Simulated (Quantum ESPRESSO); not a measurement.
Input of a Quantum ESPRESSO 7.5 run:

File pw.in:

```
&CONTROL
  calculation = 'scf'
  prefix = 'pwscf'
  outdir = './tmp'
  pseudo_dir = './pseudo'
  tprnfor = .true.
  tstress = .true.
  disk_io = 'low'
/
&SYSTEM
  ibrav = 0
  A = 6.10320211
  nat = 4
  ntyp = 2
  ecutwfc = 72
  nbnd = 28
  occupations = 'smearing'
  smearing = 'fd'
  degauss = 0.00367493
/
&ELECTRONS
  conv_thr = 8d-10
  electron_maxstep = 120
  mixing_beta = 0.5
/
ATOMIC_SPECIES
Sn   118.7100 Sn.upf
S     32.0600 S.upf
CELL_PARAMETERS alat
   0.3398216154   -0.9404899095    0.0000000000
   0.3398216154    0.9404899095    0.0000000000
   0.0000000000    0.0000000000    0.6843948348
ATOMIC_POSITIONS alat
Sn     0.3398216154    0.7147723312    0.5132961261
Sn     0.3398216154   -0.7147723312    0.1710987087
S      0.3398216154    0.2840279527    0.5132961261
S      0.3398216154   -0.2840279527    0.1710987087
K_POINTS automatic
7 7 7 0 0 0
```

The input bands.in:

```
&CONTROL
  calculation = 'bands'
  prefix = 'pwscf'
  outdir = './tmp'
  pseudo_dir = './pseudo'
  disk_io = 'low'
  verbosity = 'high'
/
&SYSTEM
  ibrav = 0
  A = 6.10320211
  nat = 4
  ntyp = 2
  ecutwfc = 72
  nbnd = 28
  occupations = 'smearing'
  smearing = 'fd'
  degauss = 0.00367493
/
&ELECTRONS
  conv_thr = 1d-08
  electron_maxstep = 120
  mixing_beta = 0.5
  diago_full_acc = .true.
/
ATOMIC_SPECIES
Sn   118.7100 Sn.upf
S     32.0600 S.upf
CELL_PARAMETERS alat
   0.3398216154   -0.9404899095    0.0000000000
   0.3398216154    0.9404899095    0.0000000000
   0.0000000000    0.0000000000    0.6843948348
ATOMIC_POSITIONS alat
Sn     0.3398216154    0.7147723312    0.5132961261
Sn     0.3398216154   -0.7147723312    0.1710987087
S      0.3398216154    0.2840279527    0.5132961261
S      0.3398216154   -0.2840279527    0.1710987087
K_POINTS crystal
60
 0.0000000000  0.0000000000  0.0000000000 1
 0.0471064610  0.0471064610  0.0000000000 1
 0.0942129219  0.0942129219  0.0000000000 1
 0.1413193829  0.1413193829  0.0000000000 1
 0.1884258439  0.1884258439  0.0000000000 1
 0.2355323048  0.2355323048  0.0000000000 1
 0.2826387658  0.2826387658  0.0000000000 1
 0.0000000000  0.5000000000  0.0000000000 1
 0.0000000000  0.5000000000  0.1000000000 1
 0.0000000000  0.5000000000  0.2000000000 1
 0.0000000000  0.5000000000  0.3000000000 1
 0.0000000000  0.5000000000  0.4000000000 1
 0.0000000000  0.5000000000  0.5000000000 1
 0.2826387658  0.2826387658  0.5000000000 1
 0.2355323048  0.2355323048  0.5000000000 1
 0.1884258439  0.1884258439  0.5000000000 1
 0.1413193829  0.1413193829  0.5000000000 1
 0.0942129219  0.0942129219  0.5000000000 1
 0.0471064610  0.0471064610  0.5000000000 1
 0.0000000000  0.0000000000  0.5000000000 1
 0.0000000000  0.0000000000  0.4166666667 1
 0.0000000000  0.0000000000  0.3333333333 1
 0.0000000000  0.0000000000  0.2500000000 1
 0.0000000000  0.0000000000  0.1666666667 1
 0.0000000000  0.0000000000  0.0833333333 1
 0.0000000000  0.0000000000  0.0000000000 1
-0.1250000000  0.1250000000  0.0000000000 1
-0.2500000000  0.2500000000  0.0000000000 1
-0.3750000000  0.3750000000  0.0000000000 1
-0.5000000000  0.5000000000  0.0000000000 1
-0.4565277532  0.5434722468  0.0000000000 1
-0.4130555063  0.5869444937  0.0000000000 1
-0.3695832595  0.6304167405  0.0000000000 1
-0.3261110126  0.6738889874  0.0000000000 1
-0.2826387658  0.7173612342  0.0000000000 1
-0.2826387658  0.7173612342  0.0833333333 1
-0.2826387658  0.7173612342  0.1666666667 1
-0.2826387658  0.7173612342  0.2500000000 1
-0.2826387658  0.7173612342  0.3333333333 1
-0.2826387658  0.7173612342  0.4166666667 1
-0.2826387658  0.7173612342  0.5000000000 1
-0.3188656382  0.6811343618  0.5000000000 1
-0.3550925105  0.6449074895  0.5000000000 1
-0.3913193829  0.6086806171  0.5000000000 1
-0.4275462553  0.5724537447  0.5000000000 1
-0.4637731276  0.5362268724  0.5000000000 1
-0.5000000000  0.5000000000  0.5000000000 1
-0.5000000000  0.5000000000  0.4285714286 1
-0.5000000000  0.5000000000  0.3571428571 1
-0.5000000000  0.5000000000  0.2857142857 1
-0.5000000000  0.5000000000  0.2142857143 1
-0.5000000000  0.5000000000  0.1428571429 1
-0.5000000000  0.5000000000  0.0714285714 1
-0.5000000000  0.5000000000  0.0000000000 1
 0.0000000000  0.0000000000  0.5000000000 1
-0.1000000000  0.1000000000  0.5000000000 1
-0.2000000000  0.2000000000  0.5000000000 1
-0.3000000000  0.3000000000  0.5000000000 1
-0.4000000000  0.4000000000  0.5000000000 1
-0.5000000000  0.5000000000  0.5000000000 1
```

Potentials or basis: PseudoDojo 0.4.1 SR PBE standard.

The run is started by

```sh
$ OMP_NUM_THREADS=1 pw.x -in pw.in > pw.out
$ OMP_NUM_THREADS=1 pw.x -in bands.in > bands.out
```

Question: Estimate the band gap along the path.

Answer: 0.64 eV, indirect (least direct gap 0.84 eV).

Question: What does it give for the largest force?

Answer: 0.396 eV/Å.

Levels at the corners of the path, in eV from the valence-band top:
```tsv
point	band 17	band 18	band 19	band 20	band 21	band 22	band 23	band 24
Γ	-3.00	-2.16	-1.69	-0.52	3.87	3.92	4.08	4.39
X	-1.78	-1.75	-1.26	0.00	1.29	1.30	1.99	2.45
S	-1.93	-1.74	-0.77	-0.17	1.46	1.52	1.55	2.85
R	-3.65	-3.65	-1.69	-1.69	2.62	2.62	4.48	4.48
A	-3.05	-3.05	-1.78	-1.78	2.49	2.49	4.73	4.73
Z	-1.78	-1.78	-0.38	-0.38	1.27	1.27	2.03	2.03
Γ	-3.00	-2.16	-1.69	-0.52	3.87	3.92	4.08	4.39
Y	-2.20	-1.93	-1.66	-0.60	0.64	3.38	4.03	4.43
X1	-1.78	-1.75	-1.26	0.00	1.29	1.30	1.99	2.45
A1	-3.05	-3.05	-1.78	-1.78	2.49	2.49	4.73	4.73
T	-1.71	-1.71	-1.03	-1.03	1.88	1.88	2.57	2.57
Y	-2.20	-1.93	-1.66	-0.60	0.64	3.38	4.03	4.43
Z	-1.78	-1.78	-0.38	-0.38	1.27	1.27	2.03	2.03
T	-1.71	-1.71	-1.03	-1.03	1.88	1.88	2.57	2.57
```

Caveat: spin-orbit coupling is left out, which moves the levels of the heavy elements; the mesh misses the band edges, which the band path finds closer together; the cell was measured hot, at 905 K.

Run time: the PBE band structure behind this (4 atoms in its input) took 5 min of wall time on one thread of Arm Neoverse V2. The host was shared with other jobs, which can slow a run.
